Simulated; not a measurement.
**Calculated coordination and O-17 quadrupole coupling for Sr3Ti2O7**

Cell: an entry of the Crystallography Open Database (COD) whose atoms were relaxed with PBE, the cell held.

```cif
data_structure
_symmetry_space_group_name_H-M 'P 1'
_symmetry_Int_Tables_number 1
_cell_length_a 10.5660
_cell_length_b 10.5660
_cell_length_c 10.5660
_cell_angle_alpha 158.735
_cell_angle_beta 158.735
_cell_angle_gamma 30.251
_cell_volume 155.06
loop_
_atom_site_label
_atom_site_type_symbol
_atom_site_fract_x
_atom_site_fract_y
_atom_site_fract_z
_atom_site_occupancy
Sr1 Sr 0.50000 0.50000 0.00000 1
Sr2 Sr 0.31530 0.31530 0.00000 1
Sr3 Sr 0.68470 0.68470 0.00000 1
Ti4 Ti 0.09785 0.09785 0.00000 1
Ti5 Ti 0.90215 0.90215 0.00000 1
O6 O 0.00000 0.00000 0.00000 1
O7 O 0.19418 0.19418 0.00000 1
O8 O 0.80582 0.80582 0.00000 1
O9 O 0.59633 0.09633 0.50000 1
O10 O 0.09633 0.59633 0.50000 1
O11 O 0.40367 0.90367 0.50000 1
O12 O 0.90367 0.40367 0.50000 1
```

Atom numbers follow the list; atoms alike are taken as one site, whose name carries the number of the first.

All values are calculated (DFT, PBE, plane waves and PAW, scalar-relativistic, 420 eV cutoff, Γ-centred 11×11×11 k-points, Fermi–Dirac smearing 0.02 eV), not measured.

Q(O-17) = -25.58 mb.

(1) Rank these O sites by |C_Q|, smallest first.
A. O9: 2 Ti at 1.95 Å, angle 178°; also 4 Sr at 2.66–2.77 Å
B. O7: 1 Ti at 1.97 Å; also 5 Sr at 2.47–2.76 Å
C. O6: 2 Ti at 2.00 Å, angle 180°; also 4 Sr at 2.76 Å

Results:

(1) B (0.365 MHz, η = 0.00), A (0.754 MHz, η = 0.51), C (0.962 MHz, η = 0.00).

An axis of threefold or higher order runs through O7 and O6, so V_zz lies along it and η is zero. At O9 V_zz points along the line of its two bonds (within 1°). Like point charges on the first shell alone (each adding as 1/d³) would give another order (O7 < O6 < O9): the covalent part of each bond and the atoms beyond the first shell count as well.

Timing: the run behind this (12 atoms in its input) took 2.1 min of wall time on 4 threads of Arm Neoverse V1, with a peak memory of 1.3 GiB. The command was `dft run input.yaml --threads 4 --pin off --max-ram 8192MiB --backend cpu --events-out ev --progress --plain --runs-dir out`. The host was shared with other jobs. The program was a development build.
